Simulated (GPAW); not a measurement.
TiZn3:

```xyz
4
Lattice="3.8808 0.0000 0.0000 0.0000 3.8808 0.0000 0.0000 0.0000 3.8808" Properties=species:S:1:pos:R:3 pbc="T T T"
Zn    1.9404    0.0000    1.9404
Zn    1.9404    1.9404    0.0000
Zn    0.0000    1.9404    1.9404
Ti    0.0000    0.0000    0.0000
```

The cell comes from a database or a generator and needn't be the stable form of this composition.

Base run:

```yaml
Program: GPAW 26.7.0
Functional: PBE
Potentials_or_basis: GPAW PAW data sets (gpaw-data 1.2.1)
Cutoff: 600 eV
Basis: pw
k_mesh: 5 × 5 × 5
Occupations: fermi-dirac, width 0.05 eV
Spin: no spin polarisation
Hubbard_terms: Ti d U = 8 eV
```

Its results: band gap on the k mesh none (metal or under the smearing width); pressure 6.2 GPa.

Task: The run is repeated on the same cell with these changes: hubbard terms from Ti d U = 8 eV to Ti d U = 4 eV. What comes out?

Result: Band gap on the k mesh none (metal or under the smearing width); pressure 4.5 GPa.

Caveats: U without spin polarisation on a metal has little footing; the U is typed as a test and isn't derived for this compound.

Cost: of two timed runs behind this (PBE+U single point; inputs of 4 atoms), the shorter needed 25 s of wall time and the longer 27 s, on one thread of Arm Neoverse V1. The hosts were shared with other jobs, which can slow a run.
